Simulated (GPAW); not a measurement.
# Ag (Im-3m) in GPAW: equation of state

Aim: energy against volume of Ag in PBEsol, for its equilibrium volume and stiffness.

Everything below comes from runs of GPAW 26.7.0. Logs are shortened: lines on timing, memory, paths and dates and some standing lists are left out, and cuts for length are marked. The log counts tension as positive stress, the text compression.

## (1) The crystal as given

It takes space group Im-3m (No. 229, cubic). Conventional cell: a = 3.311 Å, b = 3.311 Å, c = 3.311 Å, α = 90.00°, β = 90.00°, γ = 90.00°. Ag (site symmetry m-3m) has 8 Ag at 2.87 Å as nearest neighbours.

This isn't the form of Ag at room conditions, which is fcc.

## (2) Equation of state, PBEsol

Contents of run.py:

```python
from ase import Atoms
from ase.eos import EquationOfState
from ase.io import Trajectory
from ase.units import GPa
from gpaw import GPAW, PW, setup_paths

setup_paths.insert(0, '.')

atoms = Atoms(['Ag'],
              cell=[[-1.655654, 1.655654, 1.655654],
                    [1.655654, -1.655654, 1.655654],
                    [1.655654, 1.655654, -1.655654]],
              scaled_positions=[[0.0, 0.0, 0.0]],
              pbc=True)

traj = Trajectory('eos.traj', 'w')
volumes, energies = [], []
for x in [0.94, 0.96, 0.98, 1.0, 1.02, 1.04, 1.06]:
    a = atoms.copy()
    a.set_cell(atoms.cell * x**(1 / 3), scale_atoms=True)
    calc = GPAW(mode=PW(600),
                xc='PBEsol',
                kpts={'size': (11, 11, 11), 'gamma': True},
                occupations={'name': 'fermi-dirac', 'width': 0.05},
                nbands=18,
                convergence={'density': 1e-05, 'energy': 1e-05},
                maxiter=150,
                txt=f'eos-{x:.2f}.txt')
    a.calc = calc
    energies.append(a.get_potential_energy(force_consistent=True))
    volumes.append(a.get_volume())
    p = -a.get_stress()[:3].mean() / GPa
    calc.write(f'eos-{x:.2f}.gpw')
    traj.write(a)
    print(f'{x:.2f} {volumes[-1]:10.4f} A^3 {energies[-1]:14.6f} eV {p:9.3f} GPa', flush=True)

v0, e0, B = EquationOfState(volumes, energies, eos='birchmurnaghan').fit()
print(f'V0 = {v0:.4f} A^3, E0 = {e0:.6f} eV, B0 = {B / GPa:.2f} GPa')
```

Potentials or basis: PAW data sets generated in the run's folder for this functional, pw.

Run with:

```bash
$ gpaw-setup -f PBEsol Ag
$ OMP_NUM_THREADS=1 python run.py
```

The program printed:

```text
__  _  _
 | _ |_)|_||  |
 |__||  | ||/\| - 26.7.0

Input parameters:
  mode=PW(ecut=600.0),
  convergence={'density': 1e-05, 'energy': 1e-05},
  kpts=MonkhorstPack(size=(11, 11, 11), gamma=True),
  maxiter=150,
  nbands=18,
  occupations=Occupations(name='fermi-dirac', width=0.05),
  xc=XC(name='PBEsol')

Diagonalizing LCAO Hamiltonian
Converting LCAO to pw mode

       Ag

Atoms  # Å, Bohr magnetons
|   | symbol |        x |        y |        z |    initial magnetic moments |
|---|--------|----------|----------|----------|-----------------------------|
| 0 |     Ag | 0.000000 | 0.000000 | 0.000000 | ( 0.0000,  0.0000,  0.0000) |

Unit cell  # Å
| periodic |         x |         y |         z |  lengths |     angles |
|----------|-----------|-----------|-----------|----------|------------|
|      yes | -1.621856 |  1.621856 |  1.621856 | 2.809136 | 109.471221 |
|      yes |  1.621856 | -1.621856 |  1.621856 | 2.809136 | 109.471221 |
|      yes |  1.621856 |  1.621856 | -1.621856 | 2.809136 | 109.471221 |

Number of symmetries: 48
Symmetry operations  # r_c * U_cc + t_c -> r_c
|    | kind |            matrix            |
|----|------|------------------------------|
|  0 |  σ   |  1, 1, 1,  0, 0,-1,  0,-1, 0 |
|  1 |  C4  |  1, 1, 1,  0, 0,-1, -1, 0, 0 |
|  2 |  C2  |  1, 1, 1,  0,-1, 0,  0, 0,-1 |
|  3 |  S6  |  1, 1, 1,  0,-1, 0, -1, 0, 0 |
|  4 |  S6  |  1, 1, 1, -1, 0, 0,  0, 0,-1 |
|  5 |  C4  |  1, 1, 1, -1, 0, 0,  0,-1, 0 |
|  6 |  E   |  1, 0, 0,  0, 1, 0,  0, 0, 1 |
|  7 |  σ   |  1, 0, 0,  0, 1, 0, -1,-1,-1 |
|  8 |  σ   |  1, 0, 0,  0, 0, 1,  0, 1, 0 |
|  9 |  C3  |  1, 0, 0,  0, 0, 1, -1,-1,-1 |
| 10 |  C3  |  1, 0, 0, -1,-1,-1,  0, 1, 0 |
| 11 |  σ   |  1, 0, 0, -1,-1,-1,  0, 0, 1 |
| 12 |  σ   |  0, 1, 0,  1, 0, 0,  0, 0, 1 |
| 13 |  C2  |  0, 1, 0,  1, 0, 0, -1,-1,-1 |
| 14 |  C3  |  0, 1, 0,  0, 0, 1,  1, 0, 0 |
| 15 |  S4  |  0, 1, 0,  0, 0, 1, -1,-1,-1 |
| 16 |  S4  |  0, 1, 0, -1,-1,-1,  1, 0, 0 |
| 17 |  C3  |  0, 1, 0, -1,-1,-1,  0, 0, 1 |
| 18 |  C3  |  0, 0, 1,  1, 0, 0,  0, 1, 0 |
| 19 |  S4  |  0, 0, 1,  1, 0, 0, -1,-1,-1 |
| 20 |  σ   |  0, 0, 1,  0, 1, 0,  1, 0, 0 |
| 21 |  C3  |  0, 0, 1,  0, 1, 0, -1,-1,-1 |
| 22 |  C2  |  0, 0, 1, -1,-1,-1,  1, 0, 0 |
| 23 |  S4  |  0, 0, 1, -1,-1,-1,  0, 1, 0 |
| 24 |  C4  |  0, 0,-1,  1, 1, 1,  0,-1, 0 |
| 25 |  σ   |  0, 0,-1,  1, 1, 1, -1, 0, 0 |
| 26 |  S6  |  0, 0,-1,  0,-1, 0,  1, 1, 1 |
| 27 |  C2  |  0, 0,-1,  0,-1, 0, -1, 0, 0 |
| 28 |  C4  |  0, 0,-1, -1, 0, 0,  1, 1, 1 |
| 29 |  S6  |  0, 0,-1, -1, 0, 0,  0,-1, 0 |
| 30 |  S6  |  0,-1, 0,  1, 1, 1,  0, 0,-1 |
| 31 |  C4  |  0,-1, 0,  1, 1, 1, -1, 0, 0 |
| 32 |  C4  |  0,-1, 0,  0, 0,-1,  1, 1, 1 |
| 33 |  S6  |  0,-1, 0,  0, 0,-1, -1, 0, 0 |
| 34 |  σ   |  0,-1, 0, -1, 0, 0,  1, 1, 1 |
| 35 |  C2  |  0,-1, 0, -1, 0, 0,  0, 0,-1 |
| 36 |  C2  | -1, 0, 0,  1, 1, 1,  0, 0,-1 |
| 37 |  S6  | -1, 0, 0,  1, 1, 1,  0,-1, 0 |
| 38 |  S6  | -1, 0, 0,  0, 0,-1,  1, 1, 1 |
| 39 |  C2  | -1, 0, 0,  0, 0,-1,  0,-1, 0 |
| 40 |  C2  | -1, 0, 0,  0,-1, 0,  1, 1, 1 |
| 41 |  i   | -1, 0, 0,  0,-1, 0,  0, 0,-1 |
| 42 |  S4  | -1,-1,-1,  1, 0, 0,  0, 1, 0 |
| 43 |  C3  | -1,-1,-1,  1, 0, 0,  0, 0, 1 |
| 44 |  C3  | -1,-1,-1,  0, 1, 0,  1, 0, 0 |
| 45 |  σ   | -1,-1,-1,  0, 1, 0,  0, 0, 1 |
| 46 |  S4  | -1,-1,-1,  0, 0, 1,  1, 0, 0 |
| 47 |  C2  | -1,-1,-1,  0, 0, 1,  0, 1, 0 |

BZ-sampling:
  Number of BZ points: 1331
  Number of IBZ points: 56

  Monkhorst-Pack size: [11, 11, 11]
  Monkhorst-Pack shift: [0, 0, 0]

K-points  # in reciprocal-cell coordinates
|     |                                coordinates |     weight |
|-----|--------------------------------------------|------------|
|   0 | (  0.00000000,   0.00000000,   0.00000000) | 0.00075131 |
|   1 | (  0.09090909,   0.00000000,   0.00000000) | 0.00901578 |
|   2 | (  0.09090909,   0.09090909,  -0.09090909) | 0.00450789 |
|   3 | (  0.18181818,   0.00000000,  -0.09090909) | 0.01803156 |
|   4 | (  0.18181818,   0.00000000,   0.00000000) | 0.00901578 |
|   5 | (  0.18181818,   0.09090909,  -0.09090909) | 0.01803156 |
|   6 | (  0.18181818,   0.18181818,  -0.18181818) | 0.00450789 |
|   7 | (  0.27272727,  -0.09090909,  -0.09090909) | 0.00601052 |
|   8 | (  0.27272727,   0.00000000,  -0.09090909) | 0.03606311 |
|   9 | (  0.27272727,   0.00000000,   0.00000000) | 0.00901578 |
| ... |                                            |            |
|  55 | (  0.45454545,   0.45454545,   0.45454545) | 0.00601052 |

Plane wave coefficients: 583
Cutoff: 600.0 eV

Spin-components: 1 (collinear spins)
Bands:           18
Projectors:      6
Spin-degeneracy: 2
Datatype:        complex128

Parallelization:
  kpt:    1
  domain: 1
  band:   1

Density:
  Valence electrons: 17.0
  Components: 1
  Grid points: [16 16 16]
  Charge: 0.0  # |e|

Potential:
  Grid points: [16 16 16]

species:
  Ag:
    name:    Silver
    Z:       47.0
    valence: 17
    core:    30
    charge:  0.0  # [|e|]
    compensation charges:
      type: gauss
      rc: 0.40  # [Å]
      lmax: 2
    cutoffs:
      filter: 2.35  # [Å]
      core: 2.19  # [Å]
    projectors
    | kind |    occ | energy [eV] | rcut [Å] |
    |------|--------|-------------|----------|
    |   5s |  1.000 |      -4.417 |    1.286 |
    |   4p |  6.000 |     -58.524 |    1.328 |
    |   5p |  0.000 |      -0.670 |    1.328 |
    |   4d | 10.000 |      -7.455 |    1.180 |
    |    s |        |      22.795 |    1.286 |
    |    d |        |      19.756 |    1.180 |

    Using partial waves for Ag as LCAO basis

Reference energy: -144528.967577  # eV

eigensolver:
  PPCG
  Converge bands: occupied
  niter=2

density mixing:
  MSR1-Mixer
  Pratt-step length: 0.05
  Maximum mixing coefficient: 0.75
  Old densities: 10
  SVD Regularization: 0.005
  Good broyden scale: 1.0
  Trust region scale: 1.0
  Backstep threshold: 4.0
  History deletion threshold: 6.0
  Fourier metric: weight=20.0, sigma=0.015

occupation numbers:
  Fermi-Dirac:
    width: 0.0500  # eV

poisson solver:
  ecut: 4800.0  # eV

xc functional:
  name: PBEsol with 2 nearest neighbor stencil

convergence criteria:
- Maximum integral of absolute [dens]ity change: 1e-05 electrons / valence electron
- Maximum [total energy] change in last 3 cyles: 1e-05 eV / valence electron
- Maximum integral of absolute [eigenst]ate change: 4e-08 eV^2 / valence electron
maximum number of iterations: 150

SCF iterations
|iter     | |      energy | eigst |  dens |
|---------|-|-------------|-------|-------|
|iter:   1| |   -3.715001 | -0.61 |       |
|iter:   2| |   -3.640840 | -3.44 | -1.28 |
|iter:   3| |   -3.425013 | -3.11 | -1.34 |
|iter:   4| |   -3.421633 | -4.21 | -2.13 |
|iter:   5| |   -3.420603 | -4.34 | -2.39 |
|iter:   6| |   -3.420607 | -6.81 | -3.94 |
|iter:   7| |   -3.420607c| -7.20 | -4.17 |
|iter:   8| |   -3.420607c| -8.64c| -5.25c|

Converged in 8 steps
Energy contributions relative to reference atoms: (reference = -144528.967577)

Energy contributions:
  Kinetic:          -2.940331
  Coulomb:           1.566846
  Zero:              0.175774
  External:          0.000000
  Xc:               -2.220803
  Entropy:          -0.004188
  Spinorbit:         0.000000
  ----------------------------
  Free energy:      -3.422701
  Extrapolated:     -3.420607

dipole moment: (-5.083963, -5.083963, -5.083963)  # |e|*Ang

Fermi level: 8.043
Eigenvalues  # (at kpt = [0.000, 0.000, 0.000])
| band index |      eig [eV] | occ [0-2] |
|------------|---------------|-----------|
|          0 |       -47.208 |     2.000 |
|          1 |       -47.208 |     2.000 |
|          2 |       -47.208 |     2.000 |
|          3 |         0.230 |     2.000 |
|          4 |         3.213 |     2.000 |
|          5 |         3.213 |     2.000 |
|          6 |         3.213 |     2.000 |
|          7 |         4.565 |     2.000 |
|          8 |         4.565 |     2.000 |
|          9 |        26.245 |     0.000 |
|         10 |        26.245 |     0.000 |
|         11 |        26.245 |     0.000 |
|         12 |        32.216 |     0.000 |
|         13 |        32.216 |     0.000 |
|         14 |        32.838 |     0.000 |
|         15 |        32.838 |     0.000 |
|         16 |        32.838 |     0.000 |
|         17 |        35.585 |     0.000 |

No gap
No difference between direct/indirect transitions

Stress tensor  # eV/Ang^3
|         x |         y |         z |
|-----------|-----------|-----------|
|  0.011125 | -0.000000 | -0.000000 |
| -0.000000 |  0.011125 |  0.000000 |
| -0.000000 |  0.000000 |  0.011125 |

# Writing to eos-0.94.gpw (mode='')
```

It took 73 s on 1 thread of Arm Neoverse V2, shared host; peak memory 0.2 GiB.

Results:

```
Equilibrium volume : 16.79 Å³/atom (rough: see the caveat)
Bulk modulus       : 116 GPa (rough)
```

Energy against volume, from the lowest point:
| volume (Å³/atom) | energy (meV/atom) |
| --- | --- |
| 17.065 | 0.00 |
| 17.428 | 6.44 |
| 17.791 | 17.55 |
| 18.154 | 32.24 |
| 18.517 | 50.23 |
| 18.880 | 71.06 |
| 19.243 | 94.32 |

Caveat: the minimum lies near or beyond the end of the volumes run.
